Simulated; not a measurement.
Molecular dynamics on a 2×2×2 supercell (32 atoms) of ScF3 (Pm-3m), relaxed with r2SCAN. Forces come from PBEsol: Langevin thermostat and barostat (NPT), 300 K, steps of 2 fs. Classical nuclei, no spin polarisation; a few dozen steps show the first response, not equilibrium.

```yaml
crystal:
  lattice:
    - [8.0595120066, 0.0, 0.0]
    - [0.0, 8.0595120066, 0.0]
    - [0.0, 0.0, 8.0595120066]
  atoms:
    - { symbol: Sc, position: [0.0, 0.0, 0.0] }
    - { symbol: F, position: [0.25, 0.0, 0.0] }
    - { symbol: F, position: [0.0, 0.25, 0.0] }
    - { symbol: F, position: [0.0, 0.0, 0.25] }
    - { symbol: Sc, position: [0.0, 0.0, 0.5] }
    - { symbol: F, position: [0.25, 0.0, 0.5] }
    - { symbol: F, position: [0.0, 0.25, 0.5] }
    - { symbol: F, position: [0.0, 0.0, 0.75] }
    - { symbol: Sc, position: [0.0, 0.5, 0.0] }
    - { symbol: F, position: [0.25, 0.5, 0.0] }
    - { symbol: F, position: [0.0, 0.75, 0.0] }
    - { symbol: F, position: [0.0, 0.5, 0.25] }
    - { symbol: Sc, position: [0.0, 0.5, 0.5] }
    - { symbol: F, position: [0.25, 0.5, 0.5] }
    - { symbol: F, position: [0.0, 0.75, 0.5] }
    - { symbol: F, position: [0.0, 0.5, 0.75] }
    - { symbol: Sc, position: [0.5, 0.0, 0.0] }
    - { symbol: F, position: [0.75, 0.0, 0.0] }
    - { symbol: F, position: [0.5, 0.25, 0.0] }
    - { symbol: F, position: [0.5, 0.0, 0.25] }
    - { symbol: Sc, position: [0.5, 0.0, 0.5] }
    - { symbol: F, position: [0.75, 0.0, 0.5] }
    - { symbol: F, position: [0.5, 0.25, 0.5] }
    - { symbol: F, position: [0.5, 0.0, 0.75] }
    - { symbol: Sc, position: [0.5, 0.5, 0.0] }
    - { symbol: F, position: [0.75, 0.5, 0.0] }
    - { symbol: F, position: [0.5, 0.75, 0.0] }
    - { symbol: F, position: [0.5, 0.5, 0.25] }
    - { symbol: Sc, position: [0.5, 0.5, 0.5] }
    - { symbol: F, position: [0.75, 0.5, 0.5] }
    - { symbol: F, position: [0.5, 0.75, 0.5] }
    - { symbol: F, position: [0.5, 0.5, 0.75] }
kpoints:
  mp_grid: { grid: [2, 2, 2] }
hamiltonian:
  xc: pbesol
scf:
  occupations: { method: fermi_dirac, width: 0.026 }
md:
  ensemble: npt_langevin
  temperature: 300
  timestep: 2.0
  n_steps: 30
  initial_velocities: maxwell_boltzmann
  seed: 744
```

Run as `dft run input.yaml --threads 4 --pin off --max-ram 3686MiB --backend cpu --events-out ev --progress --plain --runs-dir out`. Wall time 6.5 min on 4 threads of Arm Neoverse V1, on a shared host, load about 0.9 per core; peak host memory 2.4 GiB.

Task: How do temperature and energy develop?

Result: The temperature starts at 291 K, is lowest at step 26 (154 K, 52 fs) and ends at 198 K. The thermostat hasn't had time to restore it. The atoms start on their lattice sites with kinetic energy alone, so much of it first passes into potential energy.

| step | t (fs) | T (K) | free energy F from step 0 (meV/atom) | kinetic energy (meV/atom) | pressure (GPa) | volume (Å³/atom) | largest force (eV/Å) |
| --- | --- | --- | --- | --- | --- | --- | --- |
| 0 | 0 | 291 | 0.0 | 37.6 | -0.41 | 16.36 | 0.00 |
| 1 | 2 | 295 | 0.5 | 38.2 | -0.38 | 16.36 | 0.33 |
| 2 | 4 | 288 | 2.1 | 37.3 | -0.34 | 16.36 | 0.66 |
| 3 | 6 | 284 | 4.6 | 36.8 | -0.27 | 16.36 | 0.98 |
| 4 | 8 | 271 | 7.8 | 35.1 | -0.20 | 16.37 | 1.31 |
| 5 | 10 | 258 | 11.4 | 33.3 | -0.14 | 16.37 | 1.64 |
| 6 | 12 | 220 | 15.1 | 28.5 | -0.08 | 16.37 | 1.95 |
| 7 | 14 | 200 | 18.6 | 25.9 | 0.02 | 16.37 | 2.22 |
| 8 | 16 | 181 | 21.5 | 23.4 | 0.09 | 16.37 | 2.45 |
| 9 | 18 | 176 | 23.5 | 22.8 | 0.12 | 16.36 | 2.62 |
| 10 | 20 | 184 | 24.4 | 23.8 | 0.11 | 16.36 | 2.74 |
| 11 | 22 | 193 | 24.5 | 24.9 | 0.04 | 16.36 | 2.78 |
| 12 | 24 | 212 | 24.0 | 27.4 | -0.06 | 16.36 | 2.73 |
| 13 | 26 | 231 | 23.0 | 29.8 | -0.22 | 16.37 | 2.58 |
| 14 | 28 | 224 | 21.9 | 29.0 | -0.41 | 16.37 | 2.37 |
| 15 | 30 | 228 | 20.7 | 29.4 | -0.59 | 16.37 | 2.11 |
| 16 | 32 | 247 | 19.9 | 31.9 | -0.74 | 16.37 | 1.80 |
| 17 | 34 | 251 | 19.9 | 32.5 | -0.88 | 16.37 | 1.50 |
| 18 | 36 | 254 | 20.8 | 32.8 | -0.98 | 16.37 | 1.32 |
| 19 | 38 | 229 | 22.2 | 29.6 | -1.07 | 16.38 | 1.37 |
| 20 | 40 | 222 | 24.1 | 28.8 | -1.13 | 16.38 | 1.42 |
| 21 | 42 | 209 | 26.2 | 27.0 | -1.18 | 16.38 | 1.47 |
| 22 | 44 | 188 | 28.2 | 24.3 | -1.21 | 16.39 | 1.49 |
| 23 | 46 | 189 | 30.1 | 24.5 | -1.21 | 16.39 | 1.48 |
| 24 | 48 | 175 | 31.6 | 22.6 | -1.21 | 16.39 | 1.45 |
| 25 | 50 | 163 | 32.8 | 21.1 | -1.21 | 16.39 | 1.49 |
| 26 | 52 | 154 | 33.7 | 19.9 | -1.19 | 16.39 | 1.76 |
| 27 | 54 | 163 | 34.4 | 21.0 | -1.15 | 16.39 | 1.98 |
| 28 | 56 | 167 | 34.5 | 21.6 | -1.10 | 16.38 | 2.14 |
| 29 | 58 | 180 | 34.2 | 23.2 | -1.02 | 16.37 | 2.22 |
| 30 | 60 | 198 | 33.5 | 25.6 | -0.95 | 16.35 | 2.20 |

Positions (Å) and forces (eV/Å) at step 30:
```
cell (Å): 8.059 0.000 0.000; 0.000 8.059 0.000; 0.000 0.000 8.059
Sc   0.167  -0.041   0.082    -0.370   0.303  -0.377
F    2.210   0.029   0.036    -0.466  -0.150  -0.094
F    0.079   1.998  -0.050     0.123   0.122   0.070
F    0.018  -0.114   2.019     0.243   0.461   0.497
Sc  -0.010  -0.019   4.117     0.464  -0.455  -0.735
F    2.041  -0.100   4.112    -0.187   0.166  -0.104
F   -0.119   2.038   4.084     0.029  -0.943  -0.033
F   -0.008  -0.035   6.081     0.124  -0.070  -0.108
Sc  -0.020   4.009   0.030     0.479   0.168  -0.263
F    1.983   4.137  -0.052     0.873  -0.242  -0.105
F    0.100   6.052   0.016    -0.059  -0.410   0.014
F    0.335   3.947   2.068    -0.351  -0.102  -0.650
Sc  -0.074   3.984   3.995    -0.037   1.083   0.458
F    1.896   3.971   4.303     0.559   0.072  -0.293
F    0.025   6.041   3.778    -0.222  -0.016   0.550
F   -0.140   4.147   6.021    -0.203  -0.134   0.497
Sc   4.197   0.021   0.028     0.784  -1.877  -0.844
F    6.218   0.042  -0.044    -0.100   0.075   0.199
F    4.161   1.922  -0.004    -0.063   1.701  -0.146
F    4.182   0.037   1.992    -0.220  -0.120   0.231
Sc   4.098   0.000   3.999    -0.756  -0.236   0.591
F    6.047  -0.011   3.805     0.613   0.084   0.359
F    3.847   1.984   3.986     0.251   0.392   0.091
F    4.315  -0.120   6.011    -0.248   0.330   0.174
Sc   4.044   3.995  -0.012     0.041   0.830   0.276
F    6.105   4.002   0.356    -0.427  -0.327  -0.360
F    4.466   5.972   0.062    -0.673   0.199  -0.234
F    3.946   4.159   1.953    -0.330  -0.326   0.624
Sc   3.937   4.058   4.056    -0.429  -0.261  -0.832
F    5.920   4.040   3.940     0.445  -0.191   0.014
F    4.084   6.028   4.143    -0.193   0.209  -0.362
F    3.961   4.128   6.007     0.303  -0.335   0.897
```
